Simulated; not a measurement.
Crystal: BiTe3.

```
Bi Te
1.0
     2.15840    1.24615    8.29153
    -2.15840    1.24615    8.29153
     0.00000   -2.49230    8.29153
Bi Te
1 3
Cartesian
  -0.0386 0.0131 15.0923
  0.0540 0.0243 4.8595
  -0.0219 -0.0170 0.5655
  -0.0093 -0.0476 19.3612
```

The cell comes from a database or a generator and needn't be the stable form of this composition.

The cell isn't the ideal one: atoms moved at random, drawn with an rms of 0.05 Å.

Below is the output of the program for this cell. Logs are shortened: lines on timing, memory, paths and dates and some standing lists are left out, and cuts for length are marked.

```text
Warning: RAYON_NUM_THREADS=2 ignored (pool sized by the plan → 2); use --threads N
basis.fft_grid_basis auto: the FFT boxes are laid along the combinations [[1, 0, -1], [0, 1, -1], [0, 0, 1]] of the cell's own vectors, 4.317, 4.317 and 8.658 Å long. The dense box has 30×30×60 points. Along the cell's own vectors, as sized, it would have 60×60×60, 4.00 times as many. basis.fft_grid_basis: typed keeps the cell's own vectors: state it where this run's energies or levels are differenced outside the engine with another run's, or held beside a run that keeps those vectors.
Engine: dft, aarch64-unknown-linux-gnu
Pseudopotentials: kind: paw
Pseudopotential: Bi, paw, valence charge 15, recommended cutoff 420 eV (normal), Bi.paw
Pseudopotential: Te, paw, valence charge 16, recommended cutoff 420 eV (normal), Te.paw
Functional definition: PBEsol
  exchange = pbesol_x
  correlation = pbesol_c
Crystal: 4 atoms, lattice volume = 133.810 Å³
Basis set: ecut = 420 eV, 2595 PW (Γ), FFT grids on a1−a3, a2−a3, a3, exchange–correlation on 60×60×120 points (8 copies of the dense FFT grid, shifted against one another)
Bands: 38, of which v1, the nominal top of the filled ones, is band 32 counted from 1 (31 counted from 0)
Symmetry: 1 space group operations
Space group: P1 (ITA 1), of the structure as read, at distance tolerance 5.1e-5 Å
k-points: 172 of 343 (time reversal used)
Non-local potential: Bi, projectors of the file, l = 0: 2, l = 1: 2, l = 2: 2, l = 3: 2
Non-local potential: Te, projectors of the file, l = 0: 2, l = 1: 2, l = 2: 2, l = 3: 2
PAW form: soft (Blöchl's): semilocal exchange-correlation on the pseudo side does not see the compensation charge
PAW frozen core: Bi, regenerated for the run's functional, and the local potential with it (the file was generated under x = pbe(κ = 0.804, μ = 0.2195149727645171), c = pbe(β = 0.06672455060314922))
PAW frozen core: Te, regenerated for the run's functional, and the local potential with it (the file was generated under x = pbe(κ = 0.804, μ = 0.2195149727645171), c = pbe(β = 0.06672455060314922))
PAW one-centre angular grid: Bi, 590 points (default); XC on 64 Gauss nodes
[... 20 lines left out ...]
Fermi energy:    9.168494 eV
--- Per-component energies (eV) ---
  E_band       = -890.833400
  E_kinetic    = 841.853663
  E_local      = -5222.616180  (includes V_loc(G=0)·N_el)
  E_nonlocal   = -361.807839
  E_hartree    = 2866.628333
  E_xc         = -519.268406
  E_vxc        = -455.022131  (∫ρ·V_xc dr)
  E_paw        = -24262.537184  (= ΣΔE_a)
  E_vpaw       = -1426.499731  (= ΣTr[D̂ρ^β])
  E_aug_tail   = -0.001056  (compensation charges beyond the density's cutoff)
  E_ewald      = -6289.778709
  E_core_change = 1.214198  (= ΣΔE_core)
  E_smearing   = -0.025907  (= −TS)
  E_closure    = 0.000000  (closes the sum)
  Σ components = -32946.339088   (vs F -32946.339088, Δ=0.00e0)
--- Forces (eV/Å), atoms counted from 1 ---
  atom   1  Bi     0.08955086    -0.05687756     0.17868962
  atom   2  Te    -0.11771098    -0.01475917     0.01688358
  atom   3  Te     0.06182071     0.08411347    -0.00537933
  atom   4  Te    -0.03366148    -0.01247575    -0.19019016
  max |Σ_I F_I| component: 3.70e-6 eV/Å
--- Stress (GPa, compression-positive) ---
       -2.356307      -0.260603       0.539811
       -0.260603      -2.161943       0.136568
        0.539811       0.136568      -2.723084
  P = ⅓ Tr σ = -2.4138 GPa (-24.138 kbar)
--- Band table (eV; the first three rows and the last of 172) ---
  k-point 0: bands = ["-27.9834", "-27.9797", "-27.9700", "-27.9481", "-27.9477", "-27.8965", "-27.8790", "-27.8613", "-27.8371", "-27.8284", "-27.8204", "-27.8029", "-27.8014", "-27.7899", "-27.7883", "-13.7934", "-13.7870", "-13.7842", "-13.7771", "-13.7750", "-4.2310", "-2.3984", "-2.2537", "0.9229", "5.7163", "7.0205", "7.1350", "8.1350", "8.1547", "8.2064", "8.7020", "8.7047", "8.8437", "10.6628", "10.7627", "11.7075", "12.7517", "14.7988"]
  k-point 1: bands = ["-27.9833", "-27.9798", "-27.9699", "-27.9478", "-27.9473", "-27.8964", "-27.8792", "-27.8613", "-27.8370", "-27.8281", "-27.8205", "-27.8033", "-27.8015", "-27.7899", "-27.7883", "-13.7952", "-13.7850", "-13.7832", "-13.7768", "-13.7750", "-4.0536", "-2.3887", "-2.0340", "0.6209", "5.8224", "6.4457", "6.7531", "6.8409", "7.1864", "7.6532", "9.1342", "9.4469", "9.8545", "10.8838", "11.0244", "11.3401", "13.1926", "14.0483"]
  k-point 2: bands = ["-27.9830", "-27.9798", "-27.9695", "-27.9472", "-27.9465", "-27.8962", "-27.8796", "-27.8612", "-27.8368", "-27.8271", "-27.8207", "-27.8041", "-27.8017", "-27.7898", "-27.7881", "-13.8000", "-13.7834", "-13.7804", "-13.7771", "-13.7707", "-3.5428", "-2.2523", "-1.6123", "-0.1552", "4.8241", "5.4084", "6.3425", "6.4411", "6.8883", "6.9924", "8.8307", "9.4496", "9.6621", "11.0970", "11.4306", "11.7893", "12.9731", "14.8794"]
  k-point 171: bands = ["-27.9825", "-27.9780", "-27.9696", "-27.9472", "-27.9459", "-27.8958", "-27.8814", "-27.8621", "-27.8371", "-27.8266", "-27.8186", "-27.8045", "-27.8029", "-27.7892", "-27.7886", "-13.7954", "-13.7908", "-13.7868", "-13.7713", "-13.7641", "-2.7102", "-2.3497", "-1.3662", "-0.8004", "4.0162", "4.5069", "6.0824", "6.1556", "6.6591", "7.4902", "7.9999", "9.2301", "9.5399", "11.1804", "11.3398", "12.1299", "13.0883", "14.2715"]
```

Q: What input gives this log?

A: Single point with PBEsol, no spin polarisation. The files as run (others can give the same):

input.yaml
```yaml
crystal:
  lattice:
    - [2.1583991894, 1.246152353, 8.2915284248]
    - [-2.1583991894, 1.246152353, 8.2915284248]
    - [0.0, -2.492304706, 8.2915284248]
  atoms:
    - { symbol: Bi, position: [0.599547, 0.61744, 0.60322] }
    - { symbol: Te, position: [0.211117, 0.186102, 0.188857] }
    - { symbol: Te, position: [0.015385, 0.025522, 0.027294] }
    - { symbol: Te, position: [0.769831, 0.774151, 0.791071] }
hamiltonian:
  xc: pbesol
  pseudopotentials: { kind: paw }
kpoints:
  mp_grid: { grid: [7, 7, 7] }
scf:
  occupations: { method: fermi_dirac, width: 0.05 }
output:
  forces: true
  stress: true
  eigenvalues: true
```

Potentials or basis: built-in PAW.
Command:
```sh
$ dft run input.yaml --threads 2 --pin off --max-ram 5632MiB --backend cpu --events-out ev --progress --plain --runs-dir out
```

Caveat: spin-orbit coupling is left out, which moves the levels of the heavy elements; the PAW data sets come from PBE, with cores solved anew for the run's functional, which leaves a small shift of forces and pressure.
